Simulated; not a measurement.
LaAs:

```xyz
2
Lattice="0.0000 2.9472 2.9472 2.9472 0.0000 2.9472 2.9472 2.9472 0.0000" Properties=species:S:1:pos:R:3 pbc="T T T"
La    2.9472    2.9472    2.9472
As    0.0000    0.0000    0.0000
```

The cell isn't the ideal one: volume scaled by 0.88.

Base run:

```yaml
Program: an electronic-structure code
Functional: PBE
Potentials_or_basis: all-electron LAPW, scalar-relativistic
Cutoff: 189 eV (chosen from the basis error)
Basis_error_allowed: 0.001 eV/atom
k_mesh: 8 × 8 × 8
Occupations: gaussian, width 0.05 eV
Spin: no spin polarisation
```

Its results: pressure 13.1 GPa.

**Question.** The run is repeated on the same cell with these changes: functional from PBE to LDA; hubbard terms from none to La f U = 5 eV. What comes out?

**Answer.** Pressure 8.4 GPa.

Several settings changed at once, so the effect can't be laid on one alone.

Caveats: U is the effective U less J, on atomic orbitals that reach past the spheres (some runs); U without spin polarisation on a metal has little footing (some runs); the U is typed as a test and isn't derived for this compound (some runs).

Wall-clock times with 2 atoms in the input: PBE single point, 1.7 s; LDA+U band structure, 2.9 s. They ran on 2 threads of AMD EPYC 9R45 (Zen 5). This isn't a like-for-like benchmark. The hosts were shared, so the times are rough. The program was a development build.
